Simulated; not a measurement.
# A series in volume scale on Sr2Rh

Results calculated with an electronic-structure code, not measured. Free energy against uniform scaling of the volume at fixed shape and fractions; periodic cell, basis, potentials, k mesh and filling as listed.

The cell before it is scaled or strained (space group Fm-3m, No. 225):
```
Sr2Rh
1.0
      0.0000     3.6631     3.6631
      3.6631     0.0000     3.6631
      3.6631     3.6631     0.0000
Sr Rh
2 1
Direct
  0.75000 0.75000 0.75000
  0.25000 0.25000 0.25000
  0.00000 0.00000 0.00000
```

Settings of every row: functional PBE; dispersion none; potentials PAW; wave cutoff 550 eV; density cutoff 2200 eV; k mesh 6x6x6; k shift 0x0x0; occupations cold; smearing width 0.05 eV; spin none.

Limits: coarse k mesh, up to 40 meV an atom off; the cell comes from a prototype or a list of computed structures and needn't be the stable phase.

| row | volume scale | V (Å³/atom) | energy above lowest point (meV/atom) |
| --- | --- | --- | --- |
| 1 | 0.9406 | 30.822 | 17.5 |
| 2 | 0.9703 | 31.795 | ? |
| 3 | 1 | 32.768 | 0 |
| 4 | 1.0297 | 33.742 | 0.8 |
| 5 | 1.0594 | 34.715 | 6.8 |

Question: what energy above lowest point should row 2 give?

Worked fit of energy above lowest point. Take u = (V_r/V)^(2/3) − 1 with V_r = 33.255 Å³ an atom, which is twice the finite (Eulerian) strain; such expansions in the strain, on which the Birch-Murnaghan equation of state is built, carry the rest volume and the bulk modulus. The shown rows have u = 0.05196, 0.00988, -0.00965, -0.02824. Least squares give energy above lowest point = −0.3 − 42.3 × u + 7408 × u² meV/atom; a straight line predicts inner rows, each left out in turn, worse (root mean square 7.2 against 0.0077 meV/atom). All shown rows lie on it to the printed digit. Its lowest point lies at u = 0.0029, or V = 33.11 Å³ an atom, and the curvature there gives the bulk modulus at fixed shape and fractions, B = (4/9)(1 + u)² E″(u)/V = 32 GPa. The withheld row has u = 0.03038, so the fit gives −0.3 − 42.3 × (0.03038) + 7408 × (0.03038)² = 5.3 meV/atom.

The calculation gave 5.3 meV/atom. The fit meets it to the printed digit.

Time and hardware: 5 timed runs behind this (inputs of 3 atoms) needed 0.92 to 1.6 s of wall time each (median 1.1 s), on one thread of Intel Xeon 6975P-C (Granite Rapids). The hosts were shared with other jobs. The program was a development build.
